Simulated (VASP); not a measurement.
# AlP (F-43m) in VASP: notebook, part 2 of 2

VASP 6.6.1.

### 4 G0W0 quasiparticle levels, PBE

Input file POSCAR:

```
AlP
1.0
    0.0000000000      2.7255000000      2.7255000000
    2.7255000000      0.0000000000      2.7255000000
    2.7255000000      2.7255000000      0.0000000000
P Al
1 1
Direct
    0.7500000000      0.7500000000      0.7500000000
    0.0000000000      0.0000000000      0.0000000000
```

Input file INCAR.step1:

```
ALGO = Fast
EDIFF = 1E-8
ENCUT = 450
GGA = PE
ISMEAR = 0
LASPH = True
LCHARG = False
LREAL = False
LWAVE = True
NELM = 80
PREC = Accurate
SIGMA = 0.01
```

Input file INCAR.step2:

```
ALGO = Exact
EDIFF = 1E-8
ENCUT = 450
GGA = PE
ISMEAR = 0
ISTART = 1
LASPH = True
LCHARG = False
LOPTICS = True
LREAL = False
LWAVE = True
NBANDS = 52
NELM = 1
PREC = Accurate
SIGMA = 0.01
```

Input file INCAR.step3:

```
ALGO = EVGW0
EDIFF = 1E-8
ENCUT = 450
ENCUTGW = 150
GGA = PE
ISMEAR = 0
ISTART = 1
LASPH = True
LCHARG = False
LREAL = False
LWAVE = False
NBANDS = 52
NBANDSGW = 12
NELMGW = 1
NOMEGA = 12
PREC = Accurate
PRECFOCK = Fast
SIGMA = 0.01
```

Input file KPOINTS:

```
k-points
0
Gamma
  3 3 3
```

Potentials or basis: VASP PAW PBE potentials, release 64 (P_GW, Al_GW).

The run is started by

```bash
$ cat potpaw_PBE.64/P_GW/POTCAR potpaw_PBE.64/Al_GW/POTCAR > POTCAR
$ cp INCAR.step1 INCAR
$ mpirun -np 1 vasp_std > vasp.out
$ cp INCAR.step2 INCAR
$ mpirun -np 1 vasp_std > vasp.out
$ cp INCAR.step3 INCAR
$ mpirun -np 1 vasp_std > vasp.out
```

OUTCAR:

```text
EDIFF = 1E-8
   ENCUT = 450
   ENCUTGW = 150
   GGA = PE
   ISMEAR = 0
   ISTART = 1
   LASPH = True
   LREAL = False
   NELMGW = 1
   PREC = Accurate
   PRECFOCK = Fast

 Found      4 irreducible k-points:

 Following reciprocal coordinates:
            Coordinates               Weight
[... 85 lines left out ...]
      1      -7.5325      -8.1126     -11.8109     -11.0661     -18.3884       0.7789       2.0000       0.3955
      2       4.0186       3.5710     -12.5635     -11.9873     -14.4720       0.7769       2.0000      -0.6181
      3       4.0186       3.5710     -12.5635     -11.9873     -14.4720       0.7769       2.0000      -0.6181
      4       4.0186       3.5710     -12.5635     -11.9873     -14.4720       0.7769       2.0000      -0.6181
      5       7.3455       7.9859      -9.3086     -10.1275      -5.2000       0.7821       0.0000      -0.6089
      6       8.5126       9.1690      -8.7940      -9.6479      -4.7204       0.7687       0.0000      -0.4515
      7       8.5126       9.1690      -8.7940      -9.6479      -4.7204       0.7687       0.0000      -0.4515
      8       8.5126       9.1690      -8.7940      -9.6479      -4.7204       0.7687       0.0000      -0.4515
      9      12.7747      13.5598      -8.9437      -9.9378      -4.1382       0.7897       0.0000      -0.5196
     10      12.7747      13.5598      -8.9437      -9.9378      -4.1382       0.7897       0.0000      -0.5196
     11      14.2953      14.6206      -7.3167      -7.7231      -2.1975       0.8006       0.0000      -0.5001
     12      16.2347      16.7016      -7.3862      -7.9861      -2.0547       0.7784       0.0000      -0.7925
[... 234 lines left out ...]
      1      -5.7626      -5.7652     -12.5106       6.7444     -18.5217       0.7216       2.0000      -0.2363
      2      -1.6487      -1.6501     -11.1274       9.4769     -14.5550       0.7520       2.0000      -0.3201
      3      -0.2609      -0.2617     -10.8542      10.5923     -13.5865       0.7668       2.0000      -0.3941
      4       1.9501       1.9495     -11.8501      13.7993     -14.1946       0.7581       2.0000      -0.5385
      5       7.3023       7.3031      -8.2636      15.5669      -4.3897       0.8026       0.0000      -0.4032
      6      11.0708      11.0714      -9.3739      20.4455      -4.9274       0.7615       0.0000      -0.5680
      7      12.2673      12.2684      -9.1147      21.3835      -4.1493       0.7689       0.0000      -0.6153
      8      12.6154      12.6161      -9.8672      22.4835      -5.0235       0.7505       0.0000      -0.6471
      9      13.7183      13.7195      -8.9962      22.7160      -4.0419       0.7827       0.0000      -0.6379
     10      13.5537      13.5553      -8.6926      22.2484      -3.2712       0.7709       0.0000      -0.5988
     11      19.8586      19.8596      -8.1191      27.9790      -2.4092       0.7803       0.0000      -0.8529
     12      20.2985      20.2995      -8.1145      28.4143      -2.3057       0.7850       0.0000      -0.8542
```

OUTCAR.step1:

```text
EDIFF = 1E-8
   ENCUT = 450
   GGA = PE
   ISMEAR = 0
   LASPH = True
[... 152 lines left out ...]
 -----------------------------------------------------------------------------------
      4.08825      4.08825      4.08825        -0.000000     -0.000000     -0.000000
      0.00000      0.00000      0.00000         0.000000      0.000000      0.000000
 -----------------------------------------------------------------------------------
    total drift:                                0.000000      0.000000      0.000000

  FREE ENERGIE OF THE ION-ELECTRON SYSTEM (eV)
  ---------------------------------------------------
  free  energy   TOTEN  =        -9.9912697334 eV

  energy  without entropy=       -9.9912697334  energy(sigma->0) =       -9.99126973
```

It took 18 s on 1 thread of Intel Xeon 6975P-C (Granite Rapids), shared host; peak memory 0.25 GiB.

These settings aren't checked as converged: the numbers below hold their error.

Results:

```yaml
Band_gap_on_the_k_mesh_mean-field_level: 2.15 eV, indirect (least direct gap 3.33 eV)
Quasiparticle_gap: 3.01 eV
```

Caveat: the k mesh is coarse (spacing up to 0.67 Å⁻¹), so the values aren't converged; bands, screening cutoff and mesh are small and nothing is extrapolated, so the quasiparticle values aren't converged; the log holds further tables after the one-shot step; the gap given is that of the first; an odd mesh through Γ misses points on the zone boundary, where band edges often lie.

### 5 Dielectric tensor, LDA

Input file INCAR:

```
ALGO     = Normal         # electronic algorithm
EDIFF    = 1E-8           # SCF threshold, eV
ENCUT    = 800            # plane-wave cutoff, eV
GGA      = CA             # functional
ISIF     = 2              # what is computed and relaxed
ISMEAR   = 0              # smearing method
LASPH    = T              # aspherical terms in the spheres
LCHARG   = F              # write CHGCAR
LEPSILON = T              # dielectric tensor by DFPT
LREAL    = F              # projectors in reciprocal space
LWAVE    = F              # write WAVECAR
NELM     = 100            # most SCF steps
PREC     = Accurate       # precision mode
SIGMA    = 0.01           # smearing width, eV
```

Input file KPOINTS:

```
k-points
0
Gamma
  10 10 10
```

POSCAR is that of step 4.

Potentials or basis: VASP PAW LDA potentials, release 64 (P, Al).

The run is started by

```bash
$ cat potpaw_LDA.64/P/POTCAR potpaw_LDA.64/Al/POTCAR > POTCAR
$ mpirun -np 1 vasp_std > vasp.out
```

OUTCAR:

```text
EDIFF = 1E-8
   ENCUT = 800
   GGA = CA
   ISIF = 2
   ISMEAR = 0
   LASPH = T
   LEPSILON = T
   LREAL = F
   NELM = 100
   PREC = Accurate

 Found     47 irreducible k-points:

 Following reciprocal coordinates:
            Coordinates               Weight
  0.000000  0.000000  0.000000      1.000000
  0.100000  0.000000  0.000000      8.000000
  0.200000  0.000000  0.000000      8.000000
  0.300000  0.000000  0.000000      8.000000
  0.400000  0.000000  0.000000      8.000000
  0.500000  0.000000  0.000000      4.000000
   k-points           NKPTS =     47   k-points in BZ     NKDIM =     47   number of bands    NBANDS=      8
[... 204 lines left out ...]
 -----------------------------------------------------------------------------
    -0.00035  0.67971  0.00000
     0.67971 -0.00035  0.00000
     0.00000  0.00000 -0.00011

 MACROSCOPIC STATIC DIELECTRIC TENSOR (including local field effects in DFT)
 ------------------------------------------------------
           8.417061     0.000000    -0.000000
          -0.000000     8.417061    -0.000000
          -0.000000     0.000000     8.417061
 ------------------------------------------------------

 PIEZOELECTRIC TENSOR (including local field effects)  for field in x, y, z        (e  Angst)
          XX          YY          ZZ          XY          YZ          ZX
  --------------------------------------------------------------------------------
  x     0.00000     0.00000     0.00000     0.00000     1.71982     0.00000
  y     0.00000     0.00000    -0.00000     0.00000    -0.00000     1.71982
  z    -0.00000    -0.00000     0.00000     1.71982    -0.00000    -0.00000

 PIEZOELECTRIC TENSOR (including local field effects)  for field in x, y, z        (C/m^2)
          XX          YY          ZZ          XY          YZ          ZX
  --------------------------------------------------------------------------------
  x     0.00000     0.00000     0.00000     0.00000     0.68049     0.00000
  y     0.00000     0.00000    -0.00000     0.00000    -0.00000     0.68049
  z    -0.00000    -0.00000     0.00000     0.68049    -0.00000    -0.00000

 BORN EFFECTIVE CHARGES (including local field effects) (in |e|, cummulative output)
 ---------------------------------------------------------------------------------
 ion    1
    1    -2.22299     0.00000     0.00000
    2     0.00000    -2.22299     0.00000
    3     0.00000    -0.00000    -2.22299
 ion    2
    1     2.22299    -0.00000     0.00000
    2    -0.00000     2.22299    -0.00000
    3     0.00000     0.00000     2.22299
```

Run time: 3.4 min. Hardware: 1 thread of Intel Xeon 6975P-C (Granite Rapids), shared host; peak memory 0.41 GiB.

These settings aren't checked as converged: the numbers below hold their error.

Results:

| Property | Result |
| --- | --- |
| Band gap on the k mesh | 1.43 eV, indirect (least direct gap 3.16 eV) |
| Electronic dielectric tensor (diagonal) | 8.42 |
| Born charges (mean of the diagonal) | P -2.22; Al +2.22 e |
